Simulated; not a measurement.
TaC stretched along one axis: stress

Cell: a COD entry, whose atoms a relaxation with PBE at fixed cell left in place.

```
Ta C
1.0
     0.00000    2.24500    2.24500
     2.24500    0.00000    2.24500
     2.24500    2.24500    0.00000
Ta C
1 1
Direct
  0.00000 0.00000 0.00000
  0.50000 0.50000 0.50000
```

Atom numbers follow the list; atoms alike are taken as one site, whose name carries the number of the first.

Method: Kohn–Sham DFT, PBE, plane waves and PAW, scalar-relativistic, collinear spin, 420 eV cutoff, Γ-centred 18×18×18 k-points, Fermi–Dirac smearing 0.05 eV. Start moments as typed (μB): 1 on each Ta, none on the rest.

The cell is stretched along z (the third Cartesian axis of the run's cell), x and y held, and the ions relax again each time. Tension counts as positive.

| strain along z (%) | stress along z (GPa) | stress along x (GPa) |
| --- | --- | --- |
| -3 | -21.0 | -1.2 |
| -2 | -11.9 | 0.2 |
| -1 | -4.0 | 1.6 |
| 0 | 3.0 | 3.0 |
| +1 | 9.3 | 4.3 |
| +2 | 15.1 | 5.5 |
| +3 | ? | ? |

Task: Estimate the row at +3 % from the others.

Result: stress along z (GPa): 20.4; stress along x (GPa): 6.5. Worked: parabolas through the other 6 rows give 19.8 and 6.7 GPa at +3 %. Their slopes at zero strain are 676 GPa (C₁₁) and 131 GPa (C₁₂). They hold at this cell, where the calculated pressure is -3.0 GPa, and with no gap in the run.

All values belong to this cell and structure model. The start moments die out, and the run ends without spin.

Cost: 7 timed runs behind this (inputs of 2 atoms) took 16 to 39 s of wall time each (median 34 s), on one thread of Intel Xeon Platinum 8259CL (Skylake/Cascade Lake). Launch command: `dft run input.yaml --threads 1 --pin off --max-ram 3072MiB --backend cpu --events-out ev --progress --plain --runs-dir out`. The hosts were shared, so the times are rough. The program was a development build.
